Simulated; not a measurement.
## One relaxed cell of Ag₂HgI₄ at several levels

A database entry relaxed whole under PBEsol at zero pressure (I-4, No. 82):

```
Ag Hg I
1.0
    -3.15182    3.15182    6.31295
     3.15182   -3.15182    6.31295
     3.15182    3.15182   -6.31295
Ag Hg I
2 1 4
Cartesian
  0.0000 0.0000 6.3129
  0.0000 3.1518 3.1565
  0.0000 0.0000 0.0000
  1.6932 1.4805 1.6941
  1.4805 4.6104 -1.6941
  1.4586 1.6713 8.0070
  1.6713 -1.4586 4.6189
```

Its volume is 35.84 Å³ an atom, -0.5 % against the entry's 36.01, which is old or was flagged in a check.

Single points on this cell with plane-wave PAW DFT (hybrids 420 eV; fermi-dirac occupations of width 0.020 eV; no moments): HSE06 on a 4×4×4 Γ-centred mesh; PBE0 on a 4×4×4 Γ-centred mesh. A PBEsol run on the same cell placed the band edges, to judge whether these meshes hold them.

How do gap, pressure and charges move from level to level?

The runs give:

| level | gap (eV), or kind | pressure (GPa) | Bader charge of Ag (e) | Bader charge of Hg (e) | Bader charge of I (e) |
| --- | --- | --- | --- | --- | --- |
| HSE06 | 2.19 | 1.8 | +0.31 | +0.47 | -0.27 |
| PBE0 | 2.84 | 1.8 | +0.31 | +0.48 | -0.28 |

PBE0 keeps its exact exchange at long range, where HSE06 screens it, and its gap is wider by 0.66 eV on their common mesh. Under PBEsol spin-orbit coupling moves the gap by -0.25 eV, which both lack.

Caveats: the relaxation kept the start's symmetry; HSE06 is read on its mesh and at the zone's corners, PBE0 on its mesh alone; hybrid pressures are good to a few tenths of a GPa; pressure is positive in compression.

Run times: 5 timed runs behind this (inputs of 7 atoms) took 96 s to 15 min of wall time each (median 5.2 min), on 2 threads of Intel Xeon Platinum 8488C (Sapphire Rapids). Launch command: `dft run input.yaml --threads 2 --pin off --max-ram 5632MiB --backend cpu --events-out ev --progress --plain --runs-dir out`. The hosts were shared, so the times are rough. The program was a development build.
